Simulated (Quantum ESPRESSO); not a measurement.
## Li3Sb under changes of volume

One of the cells (17.522 Å³/atom); the others are scaled copies at fixed shape and fractional positions:

```
Sb Li
1.0
     0.00000    3.27246    3.27246
     3.27246    0.00000    3.27246
     3.27246    3.27246    0.00000
Sb Li
1 3
Direct
  0.00000 0.00000 0.00000
  0.25000 0.25000 0.25000
  0.75000 0.75000 0.75000
  0.50000 0.50000 0.50000
```

The cell comes from a database or a generator and needn't be the stable form of this composition.

```yaml
Program: Quantum ESPRESSO 7.5
Functional: r2SCAN
Potentials_or_basis: SG15 PBE 1.2
Cutoff: 952 eV
Density_cutoff: 3810 eV
k_mesh: 5 × 5 × 5
Occupations: fermi-dirac, width 0.05 eV
Spin: no spin polarisation
```

| volume (Å³/atom) | energy over the lowest point (meV/atom) | pressure (GPa) | gap on the mesh (eV) |
| --- | --- | --- | --- |
| 16.471 | 4.34 | 1.8 | 1.47 |
| 16.822 | ? | ? | ? |
| 17.172 | 0.00 | 0.2 | 1.44 |
| 17.522 | 0.26 | -0.5 | 1.43 |
| 17.873 | 1.96 | -1.1 | 1.41 |
| 18.223 | 4.97 | -1.7 | 1.40 |
| 18.574 | 9.16 | -2.2 | 1.39 |

What does the run at 16.822 Å³/atom give?

Energy over the lowest point 1.30 meV/atom; pressure 1.0 GPa; gap on the mesh 1.46 eV.

Worked out: A Birch-Murnaghan fit of order 3 (a polynomial in V^(-2/3)) to the other rows has its minimum at 17.28 Å³/atom with B0 = V·E''(V) = 34 GPa and B' = 3.6. It gives 1.30 meV/atom at 16.822 Å³/atom, against the run's 1.30, and -dE/dV = 1.0 GPa, against 1.0. A straight line through the other rows of the gap, of slope -0.678 eV per unit of ln V, gives 1.45 eV, against the run's 1.46.

Energies are extrapolated to zero smearing.

Caveats: the potentials were made for another functional, which shifts forces and pressure; spin-orbit coupling is left out, which moves the levels of the heavy elements; an odd mesh through Γ misses points on the zone boundary, where band edges often lie.

Run times: 7 timed runs behind this (r2SCAN single point; inputs of 4 atoms) took 77 to 97 s of wall time each (median 91 s), on 2 MPI ranks of Intel Xeon 6975P-C (Granite Rapids). Launch command: `OMP_NUM_THREADS=1 mpirun -n 2 pw.x -nk 2 -in pw.in > pw.out`. The hosts were shared with other jobs.
